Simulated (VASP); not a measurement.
# FeBiO3 (R3c) in VASP: a series of runs

The runs below take FeBiO3 through single point, with PBE+U, PBE.

Program: VASP 6.6.1. These are calculated values, not measurements. Logs are shortened: lines on timing, memory, paths and dates and some standing lists are left out, and cuts for length are marked.

## Step 1: The structure

The structure is trigonal, space group R3c (No. 161). The conventional cell has a = 5.588 Å, b = 5.588 Å, c = 13.867 Å, α = 90.00°, β = 90.00°, γ = 120.00°. Bi (site symmetry 3) is surrounded by 6 O at 2.31 to 2.52 Å. Fe (site symmetry 3) is surrounded by 6 O at 1.94 to 2.12 Å. Around O (site symmetry 1) lie 2 Fe at 1.94 to 2.12 Å.

## Step 2: Single point, PBE+U

Contents of INCAR:

```
PREC     = Accurate       # precision mode
ENCUT    = 520            # plane-wave cutoff, eV
EDIFF    = 1E-7           # SCF threshold, eV
ISMEAR   = -1             # smearing method
SIGMA    = 0.05           # smearing width, eV
LREAL    = F              # projectors in reciprocal space
LASPH    = T              # aspherical terms in the spheres
NELM     = 150            # most SCF steps
ALGO     = Normal         # electronic algorithm
ISIF     = 2              # what is computed and relaxed
LWAVE    = F              # write WAVECAR
LCHARG   = T              # write CHGCAR
LMAXMIX  = 4              # l up to which the mixer works
LDAU     = T              # DFT+U
LDAUTYPE = 2            
LDAUL    = -1 2 -1        # shell
LDAUU    = 0 6 0          # U, eV
LDAUJ    = 0 0 0        
LDAUPRINT= 1            
GGA      = PE             # functional
LELF     = T              # ELF
LVHAR    = T
```

Contents of KPOINTS:

```
regular mesh
0
Gamma
  5 5 5
```

Contents of POSCAR:

```
FeBiO3
1.0
    2.7938000000      1.6130011821      4.6223333333
   -2.7938000000      1.6130011821      4.6223333333
    0.0000000000     -3.2260023641      4.6223333333
Bi Fe O
2 2 6
Direct
    0.5000000000      0.5000000000      0.5000000000
    0.0000000000      0.0000000000      0.0000000000
    0.2788000000      0.2788000000      0.2788000000
    0.7788000000      0.7788000000      0.7788000000
    0.5577000000      0.1027000000      0.9767000000
    0.1027000000      0.9767000000      0.5577000000
    0.9767000000      0.5577000000      0.1027000000
    0.0577000000      0.4767000000      0.6027000000
    0.6027000000      0.0577000000      0.4767000000
    0.4767000000      0.6027000000      0.0577000000
```

Potentials or basis: VASP PAW PBE potentials, release 64 (Bi_d, Fe, O).

The run is started by

```console
$ cat potpaw_PBE.64/Bi_d/POTCAR potpaw_PBE.64/Fe/POTCAR potpaw_PBE.64/O/POTCAR > POTCAR
$ mpirun -np 1 vasp_std > vasp.out
```

OUTCAR:

```text
PREC = Accurate
   ENCUT = 520
   EDIFF = 1E-7
   ISMEAR = -1
   LREAL = F
   LASPH = T
   NELM = 150
   ISIF = 2
   GGA = PE

 ion  position               nearest neighbor table
   1  0.500  0.500  0.500-  10 2.31   9 2.31   8 2.31   6 2.52   5 2.52   7 2.52   3 3.07   4 3.31
                             4 3.31   4 3.31
   2  0.000  0.000  0.000-   6 2.31   5 2.31   7 2.31  10 2.52   9 2.52   8 2.52   4 3.07   3 3.31
                             3 3.31   3 3.31
   3  0.279  0.279  0.279-   5 1.94   7 1.94   6 1.94   8 2.12   9 2.12  10 2.12   1 3.07   2 3.31
                             2 3.31   2 3.31
   4  0.779  0.779  0.779-   9 1.94   8 1.94  10 1.94   7 2.12   5 2.12   6 2.12   2 3.07   1 3.31
                             1 3.31   1 3.31
   5  0.558  0.103  0.977-   3 1.94   4 2.12   2 2.31   1 2.52
   6  0.103  0.977  0.558-   3 1.94   4 2.12   2 2.31   1 2.52
   7  0.977  0.558  0.103-   3 1.94   4 2.12   2 2.31   1 2.52
   8  0.058  0.477  0.603-   4 1.94   3 2.12   1 2.31   2 2.52
   9  0.603  0.058  0.477-   4 1.94   3 2.12   1 2.31   2 2.52
  10  0.477  0.603  0.058-   4 1.94   3 2.12   1 2.31   2 2.52

  LATTYP: Found a trigonal (rhomboedric) cell.
 ALAT       =     5.6367594146
 COS(alpha) =     0.5086831894

  Lattice vectors:

 A1 = (   2.7938000000,   1.6130011821,   4.6223333333)
 A2 = (  -2.7938000000,   1.6130011821,   4.6223333333)
 A3 = (   0.0000000000,  -3.2260023641,   4.6223333333)

Analysis of symmetry for initial positions (statically):
=====================================================================
 Subroutine PRICEL returns:
 Original cell was already a primitive cell.

 Routine SETGRP: Setting up the symmetry group for a
 trigonal (rhombohedral) supercell.

 Subroutine GETGRP returns: Found  6 space group operations
 (whereof  3 operations were pure point group operations)
 out of a pool of 12 trial point group operations.

The static configuration has the point symmetry C_3 .
 The point group associated with its full space group is C_3v.

Analysis of symmetry for dynamics (positions and initial velocities):
=====================================================================
 Subroutine PRICEL returns:
 Original cell was already a primitive cell.

 Routine SETGRP: Setting up the symmetry group for a
 trigonal (rhombohedral) supercell.

 Subroutine GETGRP returns: Found  6 space group operations
 (whereof  3 operations were pure point group operations)
 out of a pool of 12 trial point group operations.

The dynamic configuration has the point symmetry C_3 .
 The point group associated with its full space group is C_3v.

 Subroutine INISYM returns: Found  6 space group operations
 (whereof  3 operations are pure point group operations),
 and found     1 'primitive' translations

----------------------------------------------------------------------------------------

                                     Primitive cell

  volume of cell :     124.9806

  direct lattice vectors                    reciprocal lattice vectors
     2.793800000  1.613001182  4.622333333     0.178967714  0.103327058  0.072113651
    -2.793800000  1.613001182  4.622333333    -0.178967714  0.103327058  0.072113651
     0.000000000 -3.226002364  4.622333333     0.000000000 -0.206654116  0.072113651

  length of vectors
     5.636759415  5.636759415  5.636759415     0.218875084  0.218875084  0.218875084

  position of ions in fractional coordinates (direct lattice)
[... 138 lines left out ...]
  0.2084  0.4430  0.0000 -0.0000  0.2580
 -0.0000  0.0000  0.9433 -0.0000  0.0000
  0.2580 -0.0000 -0.0000  0.4430 -0.2084
 -0.0000  0.2580  0.0000 -0.2084  0.6579

spin component  2

  0.6579  0.2084 -0.0000  0.2580 -0.0000
  0.2084  0.4430  0.0000 -0.0000  0.2580
 -0.0000  0.0000  0.9433 -0.0000  0.0000
  0.2580 -0.0000 -0.0000  0.4430 -0.2084
 -0.0000  0.2580  0.0000 -0.2084  0.6579

 occupancies and eigenvectors

  o =  0.2018  v =  0.5392 -0.2146  0.0000 -0.7797 -0.2349  0.0000  0.0000  0.0000  0.0000  0.0000      0.0000  0.0000  0.0000  0.0000  0.0000  0.0000  0.0000  0.0000  0.0000  0.0000
  o =  0.2018  v =  0.0000  0.0000  0.0000  0.0000  0.0000  0.5392 -0.2146  0.0000 -0.7797 -0.2349      0.0000  0.0000  0.0000  0.0000  0.0000  0.0000  0.0000  0.0000  0.0000  0.0000
  o =  0.2018  v = -0.2349  0.7797 -0.0000 -0.2146 -0.5392  0.0000  0.0000  0.0000  0.0000  0.0000      0.0000  0.0000  0.0000  0.0000  0.0000  0.0000  0.0000  0.0000  0.0000  0.0000
  o =  0.2018  v =  0.0000  0.0000  0.0000  0.0000  0.0000 -0.2349  0.7797 -0.0000 -0.2146 -0.5392      0.0000  0.0000  0.0000  0.0000  0.0000  0.0000  0.0000  0.0000  0.0000  0.0000
  o =  0.8991  v =  0.0000  0.0000  0.0000  0.0000  0.0000 -0.2296 -0.5437  0.0000  0.2245 -0.7754      0.0000  0.0000  0.0000  0.0000  0.0000  0.0000  0.0000  0.0000  0.0000  0.0000
  o =  0.8991  v = -0.2296 -0.5437  0.0000  0.2245 -0.7754  0.0000  0.0000  0.0000  0.0000  0.0000      0.0000  0.0000  0.0000  0.0000  0.0000  0.0000  0.0000  0.0000  0.0000  0.0000
  o =  0.8991  v =  0.0000  0.0000  0.0000  0.0000  0.0000  0.7754  0.2245 -0.0000  0.5437 -0.2296      0.0000  0.0000  0.0000  0.0000  0.0000  0.0000  0.0000  0.0000  0.0000  0.0000
  o =  0.8991  v =  0.7754  0.2245 -0.0000  0.5437 -0.2296  0.0000  0.0000  0.0000  0.0000  0.0000      0.0000  0.0000  0.0000  0.0000  0.0000  0.0000  0.0000  0.0000  0.0000  0.0000
  o =  0.9433  v =  0.0000  0.0000  1.0000 -0.0000  0.0000  0.0000  0.0000  0.0000  0.0000  0.0000      0.0000  0.0000  0.0000  0.0000  0.0000  0.0000  0.0000  0.0000  0.0000  0.0000
  o =  0.9433  v =  0.0000  0.0000  0.0000  0.0000  0.0000  0.0000  0.0000  1.0000 -0.0000  0.0000      0.0000  0.0000  0.0000  0.0000  0.0000  0.0000  0.0000  0.0000  0.0000  0.0000

atom =   4  type =  2  l = 2

 onsite density matrix

spin component  1

  0.6579 -0.2084  0.0000  0.2580  0.0000
 -0.2084  0.4430  0.0000  0.0000  0.2580
  0.0000  0.0000  0.9433  0.0000  0.0000
  0.2580  0.0000  0.0000  0.4430  0.2084
  0.0000  0.2580  0.0000  0.2084  0.6579

spin component  2

  0.6579 -0.2084  0.0000  0.2580  0.0000
 -0.2084  0.4430  0.0000  0.0000  0.2580
  0.0000  0.0000  0.9433  0.0000  0.0000
  0.2580  0.0000  0.0000  0.4430  0.2084
  0.0000  0.2580  0.0000  0.2084  0.6579

 occupancies and eigenvectors

  o =  0.2018  v =  0.5393  0.2147 -0.0000 -0.7797  0.2349  0.0000  0.0000  0.0000  0.0000  0.0000      0.0000  0.0000  0.0000  0.0000  0.0000  0.0000  0.0000  0.0000  0.0000  0.0000
  o =  0.2018  v =  0.0000  0.0000  0.0000  0.0000  0.0000  0.5393  0.2147 -0.0000 -0.7797  0.2349      0.0000  0.0000  0.0000  0.0000  0.0000  0.0000  0.0000  0.0000  0.0000  0.0000
  o =  0.2018  v = -0.2349 -0.7797  0.0000 -0.2147  0.5393  0.0000  0.0000  0.0000  0.0000  0.0000      0.0000  0.0000  0.0000  0.0000  0.0000  0.0000  0.0000  0.0000  0.0000  0.0000
  o =  0.2018  v =  0.0000  0.0000  0.0000  0.0000  0.0000 -0.2349 -0.7797  0.0000 -0.2147  0.5393      0.0000  0.0000  0.0000  0.0000  0.0000  0.0000  0.0000  0.0000  0.0000  0.0000
  o =  0.8991  v =  0.0000  0.0000  0.0000  0.0000  0.0000 -0.2296  0.5437 -0.0000  0.2244  0.7754      0.0000  0.0000  0.0000  0.0000  0.0000  0.0000  0.0000  0.0000  0.0000  0.0000
  o =  0.8991  v = -0.2296  0.5437 -0.0000  0.2244  0.7754  0.0000  0.0000  0.0000  0.0000  0.0000      0.0000  0.0000  0.0000  0.0000  0.0000  0.0000  0.0000  0.0000  0.0000  0.0000
  o =  0.8991  v =  0.0000  0.0000  0.0000  0.0000  0.0000  0.7754 -0.2244  0.0000  0.5437  0.2296      0.0000  0.0000  0.0000  0.0000  0.0000  0.0000  0.0000  0.0000  0.0000  0.0000
  o =  0.8991  v =  0.7754 -0.2244  0.0000  0.5437  0.2296  0.0000  0.0000  0.0000  0.0000  0.0000      0.0000  0.0000  0.0000  0.0000  0.0000  0.0000  0.0000  0.0000  0.0000  0.0000
  o =  0.9433  v = -0.0000  0.0000  1.0000  0.0000  0.0000  0.0000  0.0000  0.0000  0.0000  0.0000      0.0000  0.0000  0.0000  0.0000  0.0000  0.0000  0.0000  0.0000  0.0000  0.0000
  o =  0.9433  v =  0.0000  0.0000  0.0000  0.0000  0.0000 -0.0000  0.0000  1.0000  0.0000  0.0000      0.0000  0.0000  0.0000  0.0000  0.0000  0.0000  0.0000  0.0000  0.0000  0.0000

 number of electron      82.0000003 magnetization

 Free energy of the ion-electron system (eV)
  ---------------------------------------------------
  ext. energy  EPLUGINS =         0.00000000
  ---------------------------------------------------
  free energy    TOTEN  =       -55.41357403 eV

  energy without entropy =      -55.35075986  energy(sigma->0) =      -55.38216694

 E-fermi :   5.2378     XC(G=0): -11.3312

 val. band max:        5.2284037801   @ k =   0.4000   0.4000   0.4000
 cond. band min:       5.2499857660   @ k =  -0.4000   0.2000   0.0000
 fundamental gap:      0.0215819860
 Fermi energy:         5.2377682324

 k-point     1 :       0.0000    0.0000    0.0000
  band No.  band energies     occupation
      1     -17.1780      2.00000
      2     -17.1780      2.00000
      3     -17.1119      2.00000
      4     -17.1119      2.00000
      5     -17.1013      2.00000
      6     -17.0640      2.00000
[... 977 lines left out ...]
     48       9.6991      0.00000
     49      10.2042      0.00000

------------------------ aborting loop because EDIFF is reached ----------------------------------------

  FORCE on cell =-STRESS in cart. coord.  units (eV):
  Direction    XX          YY          ZZ          XY          YZ          ZX
  --------------------------------------------------------------------------------------
  -------------------------------------------------------------------------------------
  Total       -5.3972473     -5.3972473     -3.5275710      0.0000000     -0.0000000      0.0000000
  in kB      -69.1895318    -69.1895318    -45.2213825      0.0000000     -0.0000000      0.0000000
  external PRESSURE =     -61.2001487 kB  Pullay stress =       0.0000000 kB

 VOLUME and BASIS-vectors are now :
 -----------------------------------------------------------------------------
  energy-cutoff  :      520.00
  volume of cell :      124.98
      direct lattice vectors                 reciprocal lattice vectors
     2.793800000  1.613001182  4.622333333     0.178967714  0.103327058  0.072113651
    -2.793800000  1.613001182  4.622333333    -0.178967714  0.103327058  0.072113651
     0.000000000 -3.226002364  4.622333333     0.000000000 -0.206654116  0.072113651

 POSITION                                       TOTAL-FORCE (eV/Angst)
 -----------------------------------------------------------------------------------
      0.00000      0.00000      6.93350        -0.000000     -0.000000     -0.456547
      0.00000      0.00000      0.00000        -0.000000     -0.000000     -0.456547
      0.00000      0.00000      3.86612        -0.000000      0.000000      1.265844
      0.00000      0.00000     10.79962        -0.000000      0.000000      1.265844
      1.27118     -2.08561      7.56722         0.160265      0.668560     -0.269766
     -2.44178     -0.05807      7.56722         0.498858     -0.473074     -0.269766
      1.17060      2.14368      7.56722        -0.659123     -0.195487     -0.269766
     -1.17060     -1.08232      5.25606         0.659123     -0.195487     -0.269766
      1.52262     -0.47261      5.25606        -0.160265      0.668560     -0.269766
     -0.35202      1.55493      5.25606        -0.498858     -0.473074     -0.269766
 -----------------------------------------------------------------------------------
    total drift:                                0.000000     -0.000000      0.000639

  FREE ENERGIE OF THE ION-ELECTRON SYSTEM (eV)
  ---------------------------------------------------
  free  energy   TOTEN  =       -55.4135740261 eV

  energy  without entropy=      -55.3507598563  energy(sigma->0) =      -55.38216694
```

Run time: 1.9 min. Hardware: 1 thread of Intel Xeon 6975P-C (Granite Rapids), shared host; peak memory 0.31 GiB.

Results:

- Free energy: -55.4136 eV
- Pressure: -6.1 GPa
- Largest force: 1.266 eV/Å
- Band gap on the k mesh: none (metal or under the smearing width)

Forces on the atoms (eV/Å):
```
Bi   0.000  0.000 -0.457
Bi   0.000  0.000 -0.457
Fe   0.000  0.000  1.266
Fe   0.000  0.000  1.266
O    0.160  0.669 -0.270
O    0.499 -0.473 -0.270
O   -0.659 -0.195 -0.270
O    0.659 -0.195 -0.270
O   -0.160  0.669 -0.270
O   -0.499 -0.473 -0.270
```

Stress tensor (GPa, compression positive):
```
-6.92  0.00  0.00
 0.00 -6.92  0.00
 0.00  0.00 -4.52
```

Eigenvalues of the final occupation matrices:
```csv
site,spin,trace,eigenvalues
site 3 d,1,3.15,0.20 0.20 0.90 0.90 0.94
site 3 d,2,3.15,0.20 0.20 0.90 0.90 0.94
site 4 d,1,3.15,0.20 0.20 0.90 0.90 0.94
site 4 d,2,3.15,0.20 0.20 0.90 0.90 0.94
```

Caveat: spin-orbit coupling is left out, which moves the levels of the heavy elements; the run has no spin polarisation; U without spin polarisation on a metal has little footing; forces of over 1 eV/Å show positions far from the minimum, so gaps and moduli don't describe the material at rest. Spin polarisation is off, so any magnetic state and its effect on volume and gap are missing.

## Step 3: Single point, PBE+U

Contents of INCAR:

```
PREC = Single ; ENCUT = 520
EDIFF = 1E-7 ; ISMEAR = -1
SIGMA = 0.05 ; LREAL = False
LASPH = True ; NELM = 150
ALGO = Normal ; ISIF = 2
LWAVE = False ; LCHARG = True
LMAXMIX = 4 ; LDAU = True
LDAUTYPE = 2 ; LDAUL = -1 2 -1
LDAUU = 0 6 0 ; LDAUJ = 0 0 0
LDAUPRINT = 1 ; GGA = PE
LELF = True ; LVHAR = True
NELECT = 82.02
```

Contents of KPOINTS:

```
Automatic mesh
0
Gamma
  5 5 5
```

POSCAR is that of step 2.

Potentials or basis: VASP PAW PBE potentials, release 64 (Bi_d, Fe, O).

The run is started by

```console
$ cat potpaw_PBE.64/Bi_d/POTCAR potpaw_PBE.64/Fe/POTCAR potpaw_PBE.64/O/POTCAR > POTCAR
$ mpirun -np 1 vasp_std > vasp.out
```

Wall time 2 min (1 thread of Intel Xeon 6975P-C (Granite Rapids), shared host); peak memory 0.21 GiB.

The run converged, but some of its settings lie outside the range that counts as converged (typed here: PREC = Single; NELECT = 82.02), so its numbers aren't taken as properties of the crystal.

What came out:

```
Free energy            : -55.3119 eV
Largest force          : 1.271 eV/Å
Band gap on the k mesh : none (metal or under the smearing width)
```

Caveat: the cell is charged against a uniform background, so pressure and absolute levels hang on convention; spin-orbit coupling is left out, which moves the levels of the heavy elements; the run has no spin polarisation; U without spin polarisation on a metal has little footing; forces of over 1 eV/Å show positions far from the minimum, so gaps and moduli don't describe the material at rest.

## Step 4: Single point, PBE, collinear spin, ferromagnetic start

Contents of INCAR:

```
PREC = Accurate
ENCUT = 520
EDIFF = 1E-6
ISMEAR = -1
SIGMA = 0.05
LREAL = F
LASPH = T
NELM = 100
ALGO = Fast
ISIF = 2
LWAVE = F
LCHARG = F
ISPIN = 2
MAGMOM = 0 0 4.5 4.5 0 0 0 0 0 0
LORBIT = 11
LMAXMIX = 4
GGA = PE
```

Contents of KPOINTS:

```
Automatic mesh
0
Gamma
  6 6 6
```

POSCAR is that of step 3.

The run is started by

```console
$ cat potpaw_PBE.64/Bi_d/POTCAR potpaw_PBE.64/Fe/POTCAR potpaw_PBE.64/O/POTCAR > POTCAR
$ mpirun -np 1 vasp_std > vasp.out
```

Run time: 16 min. Hardware: 1 thread of Intel Xeon Platinum 8175M at 2.50GHz (Skylake/Cascade Lake), shared host; peak memory 0.51 GiB.

The run converged. Its results:

```
Free energy                                           : -65.5590 eV
Pressure                                              : 0.7 GPa
Largest force                                         : 0.614 eV/Å
Band gap on the k mesh                                : none (metal or under the smearing width)
Net moment                                            : 7.73 μB per cell
Site moments                                          : Bi +0.03; Fe +3.32; O +0.12 μB
Valence electrons inside the program's atomic spheres : Bi 12.50; Fe 6.89; O 4.97
```

Forces on the atoms (eV/Å):
```
Bi   0.000  0.000  0.093
Bi   0.000  0.000  0.093
Fe   0.000  0.000  0.614
Fe   0.000  0.000  0.614
O    0.124  0.146 -0.236
O    0.064 -0.180 -0.236
O   -0.188  0.035 -0.236
O    0.188  0.035 -0.236
O   -0.124  0.146 -0.236
O   -0.064 -0.180 -0.236
```

Stress tensor (GPa, compression positive):
```
0.45 0.00 0.00
0.00 0.45 0.00
0.00 0.00 1.25
```

Levels at points of the mesh, in eV from the Fermi level:
Spin up:
| k point | band 41 | band 42 | band 43 | band 44 | band 45 | band 46 | band 47 | band 48 | band 49 | band 50 |
| --- | --- | --- | --- | --- | --- | --- | --- | --- | --- | --- |
| (0.00, 0.00, 0.00) | -2.14 | -1.89 | -1.89 | -1.85 | 0.76 | 0.76 | 3.85 | 3.85 | 4.36 | 4.70 |
| (0.50, 0.00, 0.00) | -1.64 | -1.64 | -0.53 | -0.53 | -0.36 | -0.36 | 2.37 | 2.37 | 3.76 | 3.76 |
| (0.50, 0.50, 0.00) | -2.15 | -2.00 | -1.52 | -1.20 | -0.75 | 0.74 | 1.64 | 2.99 | 3.23 | 3.68 |
| (0.50, 0.50, 0.50) | -1.53 | -1.53 | -0.44 | -0.44 | -0.44 | -0.44 | 2.21 | 2.21 | 4.00 | 4.00 |
Spin down:
| k point | band 35 | band 36 | band 37 | band 38 | band 39 | band 40 |
| --- | --- | --- | --- | --- | --- | --- |
| (0.00, 0.00, 0.00) | -2.17 | -1.92 | -0.23 | -0.23 | 0.03 | 0.39 |
| (0.50, 0.00, 0.00) | -2.23 | -2.23 | -0.04 | -0.04 | 0.17 | 0.17 |
| (0.50, 0.50, 0.00) | -2.52 | -1.76 | -0.18 | 0.29 | 0.36 | 0.38 |
| (0.50, 0.50, 0.50) | -1.95 | -1.95 | 0.23 | 0.23 | 0.23 | 0.23 |

Caveat: spin-orbit coupling is left out, which moves the levels of the heavy elements; semilocal functionals often make such compounds metallic where correlation or magnetic order opens a gap, which also shifts bond lengths; only a ferromagnetic start was run, and an antiferromagnetic order may lie lower in energy.
